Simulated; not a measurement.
Runs of the program on SiO2. The structure is trigonal, space group P3_121 (No. 152). Conventional cell: a = 4.915 Å, b = 4.915 Å, c = 5.431 Å, α = 90.00°, β = 90.00°, γ = 120.00°. Si (site symmetry 2) is surrounded by 4 O at 1.61 to 1.62 Å. O (site symmetry 1) is surrounded by 2 Si at 1.61 to 1.62 Å. The cell comes from a database or a generator and needn't be the stable form of this composition.

| task | level | cell | k mesh | cutoff (eV) | points for each segment of the path | gap on the mesh (eV) | pressure (GPa) | relaxed volume (Å³/atom) | largest force (eV/Å) |
| --- | --- | --- | --- | --- | --- | --- | --- | --- | --- |
| relaxation of cell and atoms | r2SCAN+D3(BJ) | relaxed | 6 × 6 × 5 | 500 | - | 6.68 | 0.0 | 12.33 | - |
| relaxation of cell and atoms | PBE+D4 | relaxed | 5 × 5 × 4 | 420 | - | (a) | 0.0 | 12.60 | 0.01 |
| single point | HSE06 | as given | 4 × 4 × 4 | 420 | - | (b) | - | - | 0.06 |
| band structure | PBE | as given | 6 × 6 × 5 | 420 | 10 | 5.95 | 5.5 | - | 0.28 |
| relaxation of cell and atoms | RPBE | relaxed | 6 × 6 × 5 | 420 | - | 5.71 | 0.0 | (c) | 0.01 |
| single point | PBE | as given | 5 × 5 × 4 | 420 | - | 5.96 | 5.5 | - | 0.28 |

Alike in all rows: potentials or basis built-in PAW; no spin polarisation; smearing fermi-dirac 0.05 eV.

Task: Fill in the values left out.

Result: (a) 5.85; (b) 7.81; (c) 13.96.

Caveats: odd divisions of the mesh miss points on the zone boundary, where band edges often lie, so the gap on the mesh can be too wide (some runs); the plane-wave basis is chosen anew once the cell has moved, so the energies of steps on either side of that aren't comparable (some runs); the PAW data sets come from PBE, with cores solved anew for the run's functional, which leaves a small shift of forces and pressure (some runs); the potentials were made for another functional, which shifts forces and pressure (some runs).

A k mesh can miss the band edges.

Not every run made on this cell is shown here.

Wall times with 9 atoms in the input: PBE single point, 1.8 s on 4 threads; HSE06 single point, 12 s on one NVIDIA H100 GPU, with 2 threads; PBE band structure, 18 s on 4 threads; RPBE cell relaxation, 34 s on 4 threads; r2SCAN+D3(BJ) cell relaxation, 42 s on 4 threads; PBE+D4 cell relaxation, 61 s on 4 threads. They ran on 2 to 4 threads of various AMD EPYC, Arm Neoverse and Intel Xeon processors, plus one NVIDIA H100 GPU for one of the runs. The times give a sense of scale, and aren't a controlled comparison. The hosts were shared, so the times are rough. The program was a development build.
